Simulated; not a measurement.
# Trial inputs on S

The reference input for the program (plane-wave DFT with PAW):

```yaml
crystal:
  lattice:
    - [5.67805379, 0.0, 0.0]
    - [0.0, 5.67805379, 0.0]
    - [0.0, 0.0, 2.94961558]
  atoms:
    - { symbol: S, position: [0.88339138, 0.88339138, 0.5] }
    - { symbol: S, position: [0.11660862, 0.11660862, 0.5] }
    - { symbol: S, position: [0.38339138, 0.61660862, 0.0] }
    - { symbol: S, position: [0.61660862, 0.38339138, 0.0] }
basis:
  ecutwfc: 420
kpoints:
  mp_grid: { grid: [4, 4, 6] }
hamiltonian:
  xc: pbe
scf:
  occupations: { method: gaussian, width: 0.1 }
output:
  forces: true
  stress: true
  eigenvalues: true
```

Command:

```bash
dft run input.yaml --threads 1 --pin off --max-ram 1331MiB --backend cpu --events-out ev --progress --plain --runs-dir out
```

The run converges in 7 SCF iterations on 24 irreducible k-points: pressure 2.40 GPa, largest force 0.841 eV/Å, no gap.

These settings were drawn at random to show what each does; none of the numbers is a converged property of the crystal. Each trial's input is given as a difference from the reference's; energies are extrapolated to zero smearing where there is one, and pressure is positive in compression.

Question: Trial 1:

```diff
 kpoints:
-  mp_grid: { grid: [4, 4, 6] }
+  mp_grid: { grid: [2, 1, 5] }
 scf:
+  n_extra_bands: 0
+  max_iter: 97
+relax:
+  adjacent_minimum: "off"
+  f_tol: 0.09
+  max_steps: 10
```

How does this run end?

Answer: The program refuses the input:

```text
Error: inconsistent input (scf.n_extra_bands, scf.occupations.method): n_bands = 12 leaves no empty band above the 12 bands per channel that the deck's 24 electrons occupy, and the occupations search for the Fermi level (a smearing at a finite width, or tetrahedra): a level found among occupied bands alone can fill a metal as an insulator …
```

Next try, with these keys changed back:

```diff
 scf:
-  n_extra_bands: 0
```

The relaxation ends after 6 steps and 35 SCF iterations, 177 meV per atom in free energy under its start, at 23.77 Å³/atom: energy 268 meV per atom below the reference, pressure -2.15 GPa, largest force 0.029 eV/Å, no gap. It warns that the SCF threshold is loose for the stress; that the mesh lowers the symmetry.

Question: Trial 2:

```diff
 hamiltonian:
-  xc: pbe
+  xc: pbesol
```

What does the program give?

Answer: The run converges in 7 SCF iterations on 24 irreducible k-points: pressure -0.14 GPa, largest force 0.749 eV/Å, no gap.

Question: Trial 3:

```diff
 crystal:
   lattice:
-    - [5.67805379, 0.0, 0.0]
-    - [0.0, 5.67805379, 0.0]
-    - [0.0, 0.0, 2.94961558]
+    - [5.3954615055, 0.0, 0.0]
+    - [0.0, 5.3954615055, 0.0]
+    - [0.0, 0.0, 2.8028155256]
 basis:
+  ecutrho_ratio: 8
 hamiltonian:
+  functional: pbe
 scf:
+  max_iter: 65
 output:
+  efg: {}
```

What happens?

Answer: The program refuses the input:

```text
Error: YAML parse error: error: line 18 column 3: unknown field `functional`, expected one of xc, dispersion, noncollinear_xc, pseudopotentials, hubbard, deformation_potential_offset, integrals
```

Next try, without the unknown key:

```diff
 hamiltonian:
-  functional: pbe
```

The run converges in 6 SCF iterations on 24 irreducible k-points: energy 169 meV per atom above the reference, pressure 15.33 GPa, largest force 4.530 eV/Å, no gap.

Question: Trial 4:

```diff
 hamiltonian:
+  dispersion: d4
 scf:
-  occupations: { method: gaussian, width: 0.1 }
+  occupations: { method: fermi_dirac }
```

What happens?

Answer: The run converges in 7 SCF iterations on 24 irreducible k-points: pressure 0.70 GPa, largest force 0.862 eV/Å, no gap.

Question: Trial 5:

```diff
 kpoints:
-  mp_grid: { grid: [4, 4, 6] }
+  mp_grid: { grid: [4, 3, 2] }
 scf:
-  occupations: { method: gaussian, width: 0.1 }
+  occupations: { method: fermi }
+  convergence: { dr2_threshold: "1e-2 eV" }
+  max_iter: 88
```

How does this run end?

Answer: The program refuses the input:

```text
Error: YAML parse error: error: line 18 column 26: unknown occupation method `fermi` (expected fermi_dirac | gaussian | methfessel_paxton | cold | fixed | tetrahedron | tetrahedron_uncorrected | explicit)
```

Next try, with these keys changed back:

```diff
 scf:
-  occupations: { method: fermi }
+  occupations: { method: gaussian, width: 0.1 }
```

The run converges in 6 SCF iterations on 12 irreducible k-points: energy 0.34 meV per atom above the reference, pressure 4.08 GPa, largest force 0.436 eV/Å, no gap. It warns that the SCF threshold is loose for the forces; that the SCF threshold is loose for the stress; that the mesh lowers the symmetry.

Question: Trial 6:

```diff
 kpoints:
-  mp_grid: { grid: [4, 4, 6] }
+  mp_grid: { grid: [2, 2, 4] }
 scf:
-  occupations: { method: gaussian, width: 0.1 }
+  occupations: { method: cold, width: 0.11 }
```

What does the program give?

Answer: The run converges in 7 SCF iterations on 9 irreducible k-points: energy 192 meV per atom above the reference, pressure 4.60 GPa, largest force 0.821 eV/Å, no gap.

Question: Trial 7:

```diff
 basis:
-  ecutwfc: 420
+  ecutwfc: 440
 scf:
-  occupations: { method: gaussian, width: 0.1 }
+  occupations: { method: gaussian, width: 0.058 }
```

How does this run end?

Answer: The run converges in 6 SCF iterations on 24 irreducible k-points: energy 0.05 meV per atom above the reference, pressure 2.38 GPa, largest force 0.841 eV/Å, no gap.

Question: Trial 8:

```diff
 kpoints:
-  mp_grid: { grid: [4, 4, 6] }
+  mp_grid: { grid: [2, 4, 5] }
+accuracy: high
```

How does this run end?

Answer: The run converges in 7 SCF iterations on 18 irreducible k-points: energy 43.6 meV per atom above the reference, pressure 2.67 GPa, largest force 0.849 eV/Å, no gap. It warns that the mesh lowers the symmetry.